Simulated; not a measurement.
SiS₂: pressure and gap against volume

A database entry relaxed whole under r2SCAN (I-42d):

```
Si S
1.0
    -2.77700    2.77700    4.34944
     2.77700   -2.77700    4.34944
     2.77700    2.77700   -4.34944
Si S
2 4
Cartesian
  0.0000 0.0000 0.0000
  0.0000 2.7770 2.1747
  1.2091 1.3885 1.0874
  -1.3885 1.5679 3.2621
  1.5679 1.3885 5.4368
  4.1655 1.2091 -1.0874
```

The cell was scaled uniformly, its shape held, and the atoms relaxed at each volume with plane-wave PAW DFT (r2SCAN, 500 eV, 8×8×8 Γ-centred mesh, fermi-dirac occupations of width 0.020 eV; no spin, no spin-orbit coupling). One row is withheld.

| volume (Å³/atom) | energy over the lowest (meV/atom) | pressure (GPa) | gap over mesh and path (eV) |
| --- | --- | --- | --- |
| 21.019 | 8.9 | 2.27 | 3.29 |
| 21.467 | 3.8 | 1.43 | 3.38 |
| 21.914 | 0.9 | 0.68 | 3.46 |
| 22.361 | 0.0 | -0.01 | 3.54 |
| 22.808 | ? | ? | ? |
| 23.256 | 3.3 | -1.13 | 3.68 |
| 23.703 | 7.1 | -1.61 | 3.70 |

Question: Fit the pressures of the other rows to the third-order Birch-Murnaghan form.

Answer: With f = [(V₀/V)^(2/3) − 1]/2 and P = 3B₀f(1 + 2f)^(5/2)[1 + 3(B₀′ − 4)f/2], least squares gives V₀ = 22.36 Å³ an atom, B₀ = 31.7 GPa and B₀′ = 4.8; the rows miss the fit by less than 0.01 GPa. The slope of the energies differs from these pressures by less than 0.05 GPa.

Question: How does the gap move with volume?

Answer: It runs from 3.29 eV at the smallest volume to 3.70 eV at the largest, not along one parabola: a band edge changes its place in the zone on the way, so no one slope is given.

Question: What does the withheld row hold?

Answer: The fit gives -0.60 GPa at 22.808 Å³; the run gave -0.60 GPa and 0.8 meV an atom. Its gap is 3.61 eV.

Caveats: the shape of the cell was held, so B₀ is an upper bound where the axes differ in stiffness; 0 K, fixed nuclei; the symmetry was kept, and this need not be the phase that is stable at 0 K; one mesh for all volumes; r2SCAN gaps lie as a rule under measured ones; the relaxed cell lies far from the entry, by an error of the functional or of the entry; pressure is positive in compression.

Timing: 8 timed runs behind this (inputs of 6 atoms) needed 51 to 94 s of wall time each (median 77 s), on 2 threads of Intel Xeon Platinum 8488C (Sapphire Rapids). Launch command: `dft run input.yaml --threads 2 --pin off --max-ram 5632MiB --backend cpu --events-out ev --progress --plain --runs-dir out`. The hosts were shared, and the program was a development build.
